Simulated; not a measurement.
Clean, relaxed (010) surface of ZrSi2, space group Cmcm (No. 63) (top face towards +c; atoms held fixed, by place in the list: 1, 2, 3, 4, 5, 6):

```xyz
12
Lattice="3.6568 0.0000 0.0000 0.0000 3.6743 0.0000 0.0000 0.0000 29.4531" Properties=species:S:1:pos:R:3 pbc="T T T"
Si    0.9142    1.8371    8.5000
Si    2.7426    0.0000    8.5068
Zr    2.7426    1.8371   10.6195
Si    0.9142    0.0000   11.3589
Si    2.7426    0.0000   12.9308
Zr    0.9142    1.8371   13.6702
Si    0.9142    0.0000   15.8029
Si    2.7426    1.8371   15.8006
Zr    2.7426    0.0000   17.9004
Si    0.9142    1.8371   18.7261
Si    2.7426    1.8371   20.3845
Zr    0.9142    0.0000   20.8215
```

Method: DFT PBEsol, scalar-relativistic, plane waves, PAW. Cutoff 420 eV; k points 8×8×1 on the computed 12-atom cell (Γ-centred); Gaussian smearing, width 0.10 eV; no spin polarisation. A dipole correction removes the field between periodic images along c.

E_ads counts from the clean slab and the free adsorbate (spin-polarised where it has unpaired electrons); negative means bound. With the adsorbate the cell is lengthened along c to keep the vacuum.

Q: Pt (atom) is put at the bridge (Zr-Si) at (0.50, 0.75) site, one adsorbate per 13.4 Å². What structure does it relax to?

A: E_ads = -6.95 eV. Contacts: Pt–Si 2.27 Å, Pt–Zr 2.91 Å.

```xyz
13
Lattice="3.6568 0.0000 0.0000 0.0000 3.6743 0.0000 0.0000 0.0000 31.4531" Properties=species:S:1:pos:R:3 pbc="T T T"
Si    0.9142    1.8371    8.5000
Si    2.7426    0.0000    8.5068
Zr    2.7426    1.8371   10.6195
Si    0.9142    0.0000   11.3589
Si    2.7426    0.0000   12.9308
Zr    0.9142    1.8371   13.6702
Si    0.9154   -0.0008   15.7820
Si    2.7429    1.8352   15.7874
Zr    2.7442   -0.0022   17.9090
Si    0.9159    1.8353   18.6768
Si    2.7449    1.8344   20.1258
Zr    0.9164   -0.0017   21.0613
Pt    2.7441    1.8369   22.3947
```

Each end is the local minimum or symmetric point that its start leads to.

The adsorbed runs have no spin polarisation, so weakly bound open-shell ends lie too high.

Wall times, where recorded: PBEsol relaxation (4 runs, 12 to 13 atoms), 2.7 to 11 min each on one thread of Intel Xeon 6975P-C (Granite Rapids); PBEsol single point, 7.2 min on one thread (processor not recorded); PBEsol cell relaxation (6 atoms), 9 min on one thread of Intel Xeon at 2.5 GHz (Skylake/Cascade Lake). Launch command of the longest: `dft run input.yaml --threads 1 --pin off --max-ram 2560MiB --backend cpu --events-out ev --progress --plain --runs-dir out`. Each time covers all that its run computed. Some hosts were shared with other jobs. The program was a development build.
